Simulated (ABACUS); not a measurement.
# LaAg (Pm-3m) in ABACUS: reference runs

Reference runs on LaAg: the cell as given and a disturbed copy.

Program: ABACUS 3.10.1. These are calculated values, not measurements. Logs are shortened: lines on timing, memory, paths and dates and some standing lists are left out, and cuts for length are marked.

**1. The structure**

It takes space group Pm-3m (No. 221, cubic). The conventional cell has a = 3.760 Å, b = 3.760 Å, c = 3.760 Å, α = 90.00°, β = 90.00°, γ = 90.00°. Around La (site symmetry m-3m) lie 8 Ag at 3.26 Å. Ag (site symmetry m-3m) is surrounded by 8 La at 3.26 Å.

**2. Single point, PBE**

Contents of INPUT:

```
INPUT_PARAMETERS
suffix              LaAg
calculation         scf
basis_type          pw
pseudo_dir          ./
symmetry            1
dft_functional      pbe
ecutwfc             111
pseudo_rcut         10
nspin               1
nbands              19
ks_solver           dav
smearing_method     fd
smearing_sigma      0.00367493
scf_thr             1e-08
scf_nmax            100
mixing_type         broyden
mixing_beta         0.7
cal_force           1
cal_stress          1
kpar                4
```

Contents of STRU:

```
ATOMIC_SPECIES
La 138.9055 La.upf
Ag 107.8682 Ag.upf

LATTICE_CONSTANT
1.8897261246

LATTICE_VECTORS
3.7600000000 0.0000000000 0.0000000000
0.0000000000 3.7600000000 0.0000000000
0.0000000000 0.0000000000 3.7600000000

ATOMIC_POSITIONS
Direct

La
0.0
1
0.5000000000 0.5000000000 0.5000000000 1 1 1

Ag
0.0
1
0.0000000000 0.0000000000 0.0000000000 1 1 1
```

Contents of KPT:

```
K_POINTS
0
Gamma
7 7 7 0 0 0
```

Potentials or basis: PseudoDojo NC SR 0.4.1 PBE standard, plane waves.

The run is started by

```bash
OMP_NUM_THREADS=1 mpirun -np 4 abacus > log
```

running log:

```text
ABACUS v3.10.1

               Atomic-orbital Based Ab-initio Computation at UStc

 ------------------------------------------------------------------------------------

 READING GENERAL INFORMATION
                           global_out_dir = OUT.LaAg/
                           global_in_card = INPUT
                               pseudo_dir = ./
[... 8 lines left out ...]

 READING ATOM TYPE 1
                               atom label = La
                      L=0, number of zeta = 1
                      L=1, number of zeta = 1
                      L=2, number of zeta = 1
             number of atom for this type = 1

 READING ATOM TYPE 2
                               atom label = Ag
                      L=0, number of zeta = 1
                      L=1, number of zeta = 1
                      L=2, number of zeta = 1
             number of atom for this type = 1

                        TOTAL ATOM NUMBER = 2
DIRECT COORDINATES
    atom                   x                   y                   z     mag                  vx                  vy                  vz
taud_La1            0.5000000000        0.5000000000        0.5000000000  0.0000        0.0000000000        0.0000000000        0.0000000000
taud_Ag1            0.0000000000        0.0000000000        0.0000000000  0.0000        0.0000000000        0.0000000000        0.0000000000

                          Volume (Bohr^3) = 358.724
                             Volume (A^3) = 53.1573

 Lattice vectors: (Cartesian coordinate: in unit of a_0)
                +3.76                  +0                  +0
                   +0               +3.76                  +0
                   +0                  +0               +3.76
 Reciprocal vectors: (Cartesian coordinate: in unit of 2 pi/a_0)
            +0.265957                  -0                  +0
                   -0           +0.265957                  -0
                   +0                  -0           +0.265957
 The esolver type has been set to : ksdft_pw

                PAO radial cut off (Bohr) = 10

 Read in pseudopotential file is La.upf
                     pseudopotential type = NC
          exchange-correlation functional = PBE
                 nonlocal core correction = 1
                        valence electrons = 11
                                     lmax = 3
                           number of zeta = 4
                     number of projectors = 8
                           L of projector = 0
                           L of projector = 0
                           L of projector = 1
                           L of projector = 1
                           L of projector = 2
                           L of projector = 2
                           L of projector = 3
                           L of projector = 3
                PAO radial cut off (Bohr) = 10

 Read in pseudopotential file is Ag.upf
                     pseudopotential type = NC
[... 157 lines left out ...]
 projector 5 L=2
 projector 6 L=2
 projector 7 L=3
 projector 8 L=3
 Ag non-local projectors:
 projector 1 L=0
 projector 2 L=0
 projector 3 L=1
 projector 4 L=1
 projector 5 L=2
 projector 6 L=2
      TOTAL NUMBER OF NONLOCAL PROJECTORS = 50

 Init Non-Local PseudoPotential table :
 Init Non-Local-Pseudopotential done.

                                     npwx = 7084

 Make real space PAO into reciprocal space.
       max mesh points in Pseudopotential = 1001
     dq(describe PAO in reciprocal space) = 0.01
                                    max q = 1269

 number of pseudo atomic orbitals for La is 4
WARNING: norm of atomic wavefunction # 3 of atomic type La is 0.999607, renormalized
WARNING: norm of atomic wavefunction # 4 of atomic type La is 0.997969, renormalized

 number of pseudo atomic orbitals for Ag is 4
WARNING: norm of atomic wavefunction # 4 of atomic type Ag is 0.999773, renormalized

 -------------------------------------------
 SELF-CONSISTENT
 -------------------------------------------
                                 init_chg = atomic

 PW ALGORITHM --------------- ION=   1  ELEC=   1--------------------------------

 Notice: Threshold on eigenvalues was too large.
 hsover_error=0.3 > DRHO=0.252827
 Origin diag ethr = 0.01
 New diag ethr = 0.000842758

 Density error is 0.263227751587
                          Error Threshold = 0.00084275826626
----------------------------------------------------------
     Energy           Rydberg                 eV
----------------------------------------------------------
 E_KohnSham     -380.1363543630      -5172.0204362844
 E_Harris       -389.2680531056      -5296.2635716032
 E_Fermi        1.0228068853         13.9160015932
----------------------------------------------------------
[... 111 lines left out ...]
 Density error is 1.618059552e-09
                          Error Threshold = 1.83769192156e-10
----------------------------------------------------------
     Energy           Rydberg                 eV
----------------------------------------------------------
 E_KohnSham     -380.2879359726      -5174.0828098868
 E_KS(sigma->0) -380.2871816469      -5174.0725467593
 E_Harris       -380.2878200730      -5174.0812329909
 E_band         -24.4026747140       -332.0154225503
 E_one_elec     -181.9584612927      -2475.6718728938
 E_Hartree      104.3622252150       1419.9209188831
 E_xc           -63.0423522396       -857.7352057814
 E_Ewald        -239.6478390039      -3260.5761238398
 E_entropy(-TS) -0.0015086514        -0.0205262549
 E_descf        0.0000000000         0.0000000000
 E_exx          0.0000000000         0.0000000000
 E_Fermi        1.0087603793         13.7248890747
----------------------------------------------------------

 charge density convergence is achieved
 final etot is -5174.0828099 eV
 EFERMI = 13.724889075 eV

 STATE ENERGY(eV) AND OCCUPATIONS    NSPIN == 1
 1/5 kpoint (Cartesian) = 0.0000 0.0000 0.0000 (7075 pws)
       1       -78.7938     0.00583090
       2       -42.2474     0.00583090
       3       -42.2474     0.00583090
       4       -42.2474     0.00583090
       5       -19.3896     0.00583090
       6       -2.75531     0.00583090
[... 95 lines left out ...]
      18        15.2151    7.95797e-15
      19        15.2632    3.04033e-15

------------------------------------------------------------------------------------------
 TOTAL-FORCE (eV/Angstrom)
------------------------------------------------------------------------------------------
                       La1         0.0000000000         0.0000000000         0.0000000000
                       Ag1         0.0000000000         0.0000000000         0.0000000000
------------------------------------------------------------------------------------------

----------------------------------------------------------------
 TOTAL-STRESS (KBAR)
----------------------------------------------------------------
        30.9324639817         0.0000000000         0.0000000000
        -0.0000000000        30.9324639817        -0.0000000000
         0.0000000000         0.0000000000        30.9324639817
----------------------------------------------------------------
 TOTAL-PRESSURE: 30.932464 KBAR

 --------------------------------------------
 !FINAL_ETOT_IS -5174.0828098867759763 eV
 --------------------------------------------
```

Wall time 14 s (4 MPI ranks of INTEL XEON PLATINUM 8581C at 2.10GHz (Emerald Rapids), shared host); peak memory 0.56 GiB.

Results:

```yaml
Free_energy: -5174.0828 eV
Pressure: 3.1 GPa
Band_gap_on_the_k_mesh: none (metal or under the smearing width)
```

Spin-orbit coupling is left out, which matters for the levels of La.

**3. Single point, PBE (atoms moved at random, drawn with an rms of 0.05 Å)**

INPUT, as its differences from that of step 2:

```diff
@@ -20,2 +20,4 @@
 cal_stress          1
-kpar                4
+out_chg             1
+out_pot             2
+out_elf             1
```

STRU, as its differences from that of step 2:

```diff
@@ -18,3 +18,3 @@
 1
-0.5000000000 0.5000000000 0.5000000000 1 1 1
+0.4944590000 0.4875800000 0.4915780000 1 1 1
 
@@ -23,2 +23,2 @@
 1
-0.0000000000 0.0000000000 0.0000000000 1 1 1
+0.0020460000 0.0056060000 0.0048960000 1 1 1
```

KPT is that of step 2.

Potentials or basis: PseudoDojo NC SR 0.4.1 PBE standard, plane waves.

The run is started by

```bash
OMP_NUM_THREADS=1 mpirun -np 4 abacus > log
```

running log:

```text
ABACUS v3.10.1

               Atomic-orbital Based Ab-initio Computation at UStc

 ------------------------------------------------------------------------------------

 READING GENERAL INFORMATION
                           global_out_dir = OUT.LaAg/
                           global_in_card = INPUT
                               pseudo_dir = ./
[... 8 lines left out ...]

 READING ATOM TYPE 1
                               atom label = La
                      L=0, number of zeta = 1
                      L=1, number of zeta = 1
                      L=2, number of zeta = 1
             number of atom for this type = 1

 READING ATOM TYPE 2
                               atom label = Ag
                      L=0, number of zeta = 1
                      L=1, number of zeta = 1
[... 393 lines left out ...]
       1       -78.8019     0.00583090
       2       -42.2568     0.00583090
       3       -42.2555     0.00583090
       4       -42.2541     0.00583090
       5       -19.3877     0.00583090
       6       -2.75597     0.00583090
[... 104 lines left out ...]
       6       -2.92067      0.0116618
[... 11 lines left out ...]
      18        15.2195    1.16443e-15
      19        15.2660    4.59754e-16

[... levels at 166 further k points ...]

------------------------------------------------------------------------------------------
 TOTAL-FORCE (eV/Angstrom)
------------------------------------------------------------------------------------------
                       La1         0.0721632356         0.1699225743         0.1261724146
                       Ag1        -0.0721632356        -0.1699225743        -0.1261724146
------------------------------------------------------------------------------------------

----------------------------------------------------------------
 TOTAL-STRESS (KBAR)
----------------------------------------------------------------
        32.2102512702         0.4912582497         0.3647600192
         0.4912582497        31.8006656601         0.8605876790
         0.3647600192         0.8605876790        32.0241715017
----------------------------------------------------------------
 TOTAL-PRESSURE: 32.011696 KBAR

 --------------------------------------------
 !FINAL_ETOT_IS -5174.0728887331488295 eV
 --------------------------------------------
```

stdout:

```text
ABACUS v3.10.1

               Atomic-orbital Based Ab-initio Computation at UStc

%%%%%%%%%%%%%%%%%%%%%%%%%%%%%%%%%%%%%%%%%%%%%%%%%%%%%%%%%%%%%%%%%%%%%%%%%%%%%%%%%%%%%%%%%%%%%%%%%%%%%%%%%
 Warning: the number of valence electrons in pseudopotential > 3 for La: [Xe] 5d1 6s2
[... 37 lines left out ...]
 TOTAL-STRESS (KBAR)
----------------------------------------------------------------
        32.2102512702         0.4912582497         0.3647600192
         0.4912582497        31.8006656601         0.8605876790
         0.3647600192         0.8605876790        32.0241715017
----------------------------------------------------------------
 TOTAL-PRESSURE: 32.011696 KBAR
```

Run time: 1.8 min. Hardware: 4 MPI ranks of INTEL XEON PLATINUM 8581C at 2.10GHz (Emerald Rapids), shared host; peak memory 0.76 GiB.

What came out:

```yaml
Free_energy: -5174.0729 eV
Pressure: 3.2 GPa
Largest_force: 0.224 eV/Å
Band_gap_on_the_k_mesh: none (metal or under the smearing width)
```

Forces in eV/Å, atoms in the order of the input:
```
La   0.072  0.170  0.126
Ag  -0.072 -0.170 -0.126
```

The run has no spin-orbit coupling, so splittings on La are missing.
